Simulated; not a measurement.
**MnSe: how the settings move a single-point run**

How sensitive is a single-point run of MnSe to its settings? A reference run comes first, then one run with altered input.

The COD entry's cell or inner coordinates are ideal or old and differ from later refinements, so a difference from it is no clean test against experiment.

Method: reference: DFT, PBE, PAW with the program's default frozen-core files, scalar-relativistic.

## 1. The structure to begin with

The structure is cubic, space group Fm-3m (No. 225). Conventional cell: a = 5.440 Å, b = 5.440 Å, c = 5.440 Å, α = 90.00°, β = 90.00°, γ = 90.00°. Mn (site symmetry m-3m) has 6 Se at 2.72 Å as nearest neighbours. Around Se (site symmetry m-3m) lie 6 Mn at 2.72 Å.

As a file:

```
CELL_PARAMETERS angstrom
0.00000 -2.72000 2.72000
0.00000 2.72000 2.72000
-5.44000 0.00000 0.00000
ATOMIC_POSITIONS crystal
Mn 0.00000 0.00000 0.00000
Mn 0.50000 0.50000 0.50000
Se 0.00000 0.00000 0.50000
Se 0.50000 0.50000 0.00000
```

## 2. Reference

File input.yaml:

```yaml
crystal:
  lattice:
    - [0.0, -2.72, 2.72]
    - [0.0, 2.72, 2.72]
    - [-5.44, 0.0, 0.0]
  atoms:
    - { symbol: Mn, position: [0.0, 0.0, 0.0], spin: 4.0 }
    - { symbol: Mn, position: [0.5, 0.5, 0.5], spin: -4.0 }
    - { symbol: Se, position: [0.0, 0.0, 0.5] }
    - { symbol: Se, position: [0.5, 0.5, 0.0] }
magnetization:
  spin_polarized: true
kpoints:
  mp_grid: { grid: [8, 8, 6] }
scf:
  occupations: { method: fermi_dirac, width: 0.03 }
  lower_state_search: "off"
hamiltonian:
  xc: pbe
  pseudopotentials: { kind: paw }
output:
  forces: true
  stress: true
  eigenvalues: true
  populations: true
  write_density: true
  write_potential: true
  elf: true
  volumetric_format: npy
```

Launch:

```console
$ dft run input.yaml --threads 2 --pin off --max-ram 6144MiB --backend cpu --events-out ev --progress --plain --runs-dir out
```

## 3. Variant: xc_grid 3

input.yaml: that of step 2 with these lines changed.

```diff
@@ -29 +29,3 @@
   volumetric_format: npy
+basis:
+  xc_grid: 3
```

Q: Predict the outcome of this session. Wanted: for each run, ending; energy change; pressure; abs. moment; force.

As calculated:

| run | ending | energy change | pressure (GPa) | abs. moment (μB) | force (eV/Å) | cycles | time |
| --- | --- | --- | --- | --- | --- | --- | --- |
| reference | converged | 0 | -1.4 | 9.16 | 0.00 | 12 | 20 s |
| 1: xc_grid 3 | converged | 0.0 meV/atom | -1.4 | 9.16 | 0.00 | 12 | 20 s |

Residual by cycle in the longest SCF loop of each run; runs are numbered as in the table. The quantity is the density residual dr2, in eV.

| cycle | reference | run 1 |
| --- | --- | --- |
| 1 | 130 | 130 |
| 2 | 3.84 | 3.84 |
| 3 | 0.442 | 0.442 |
| 4 | 0.096 | 0.096 |
| 5 | 0.0177 | 0.0177 |
| 6 | 0.00221 | 0.00221 |
| 7 | 2.6e-4 | 2.6e-4 |
| 8 | 3.7e-5 | 4.1e-5 |
| 9 | 1.5e-5 | 1.7e-5 |
| 10 | 5.9e-6 | 4.7e-6 |
| 11 | 7.2e-7 | 5.7e-7 |
| 12 | 3.7e-8 | 2.8e-8 |

Changing the numerical grids hardly moves the energy: 0.0 meV/atom.

Timing: two timed runs behind this (inputs of 4 atoms) took 20 s of wall time each, on 2 threads of Arm Neoverse V1. The hosts were shared with other jobs. The program was a development build.
